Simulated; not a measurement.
Level of theory: DFT PBE, scalar-relativistic, plane waves, PAW. All cells share a 420 eV cutoff and Γ-centred k meshes spaced about 0.3 Å⁻¹ or finer (0.25 for metals, 2π included). No spin polarisation.

Temperature and zero-point effects are left out.

Two forms of CdF₂ were relaxed alike.

1.

```xyz
6
Lattice="1.7928 1.0351 8.4301 -1.7928 1.0351 8.4301 0.0000 -2.0701 8.4301" Properties=species:S:1:pos:R:3 pbc="T T T"
Cd    0.0000    0.0000    0.0000
Cd    0.0000    0.0000   12.6451
F     0.0000    0.0000    3.2429
F     0.0000    0.0000   22.0474
F     0.0000    0.0000    7.4654
F     0.0000    0.0000   17.8248
```

2.

```xyz
3
Lattice="0.0000 2.7407 2.7407 2.7407 0.0000 2.7407 2.7407 2.7407 0.0000" Properties=species:S:1:pos:R:3 pbc="T T T"
Cd    0.0000    0.0000    0.0000
F     4.1110    4.1110    4.1110
F     1.3703    1.3703    1.3703
```

**Question.** Which form is favoured at zero pressure, and by what margin per atom?

**Answer.** Cell 2 is lower, by 60 meV/atom. Cell 1 has space group R-3m (No. 166), 15.6 Å³/atom and a gap of 3.07 eV on its mesh; cell 2 has the fluorite type, space group Fm-3m (No. 225), 13.7 Å³/atom and a gap of 2.92 eV. Counting F atoms around Cd (those within 1.25 times the shortest such distance or 1.15 times the sum of covalent radii; the shortest distance is added where it is long for a bond), cell 1 has Cd 6 and cell 2 has Cd 8 from 2.4 Å. Both come from trial cells of a structure search. Cell 2 has the structure into which a cell as deposited in COD relaxes.

No dispersion correction is applied, so the spacing and binding between layers, chains or molecules are poorly described (R-3m), and this can change margins and order among such cells. Kohn–Sham gaps at this level usually fall short of measured ones. With atoms moved at random, cell 1 and cell 2 came back.

Wall time of the runs, where recorded: PBE cell relaxation (4 runs, 3 to 6 atoms), 11 to 28 s each on one thread; PBE phonon run, 95 s on 3 threads. They ran on Intel Xeon at 2.5 GHz (Skylake/Cascade Lake). Launch command of the longest: `dft run input.yaml --threads 3 --pin off --max-ram 7680MiB --backend cpu --events-out ev --progress --plain --runs-dir out`. The times give a sense of scale, and aren't a controlled comparison. The hosts were shared, so the times are rough. The program was a development build.
